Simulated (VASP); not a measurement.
Runs of VASP 6.6.1 on Mg2Ge. The structure is cubic, space group Fm-3m (No. 225). Conventional cell: a = 6.378 Å, b = 6.378 Å, c = 6.378 Å, α = 90.00°, β = 90.00°, γ = 90.00°. Around Ge (site symmetry m-3m) lie 8 Mg at 2.76 Å. Mg (site symmetry -43m) is surrounded by 4 Ge at 2.76 Å. 

```tsv
task	level	potentials or basis	cell	k mesh	cutoff (eV)	smearing	atoms held fixed (from 0)	grid for exact exchange (PRECFOCK)	exchange at q = 0	monkhorst-Pack mesh	other keys	mesh quality	gap on the mesh (eV)	pressure (GPa)
single point	PBE	VASP PAW PBE potentials, release 64 (Ge_d, Mg_pv)	as given	7 × 7 × 7	520	gaussian 0.05 eV	-	-	-	-	-	not flagged	0.28	(b)
relaxation of the atoms	AM05	VASP PAW PBE potentials, release 64 (Ge_d, Mg)	atoms relaxed from: atoms moved at random, drawn with an rms of 0.15 Å	7 × 7 × 7	520	gaussian 0.1 eV	[0]	-	-	-	IBRION = 2; POTIM = 0.2; NELMDL = -12	not flagged	0.21	-0.3
atomic charges	B3LYP+TS	VASP PAW PBE potentials, release 64 (Ge, Mg)	as given	4 × 4 × 4	600	methfessel-paxton 0.1 eV	-	Fast	default	yes	ENCUT = 600; shifted = yes; ISMEAR = 1; SIGMA = 0.1	coarse	-	(a)
atomic charges	PBE0+D3	VASP PAW PBE potentials, release 54 (Ge_d, Mg)	as given	4 × 4 × 4	520	methfessel-paxton 0.2 eV	-	Fast	default	-	-	coarse	1.19	-2.4
```

Alike in all rows: no spin polarisation.

Problem. Fill in the values left out.

Solution. (a) -4.8; (b) 1.0.

Caveats: some runs use coarse meshes; the PAW data sets were made with another functional, which shifts forces and pressure a little (some runs); an odd mesh through Γ misses points on the zone boundary, where band edges often lie (some runs).

A k mesh can miss the band edges, and the runs leave out spin-orbit coupling on Ge.

The runs don't all hold the same shells in valence.

Timing: 4 timed runs behind this (inputs of 3 atoms) needed 21 s to 18 min of wall time each, on one MPI rank of Intel Xeon Platinum 8259CL (Skylake/Cascade Lake). For example: PBE single point, 21 s; AM05 relaxation, 18 min. Launch command: `mpirun -np 1 vasp_std > vasp.out`. Each time covers all that its run computed. The hosts were shared, so the times are rough.
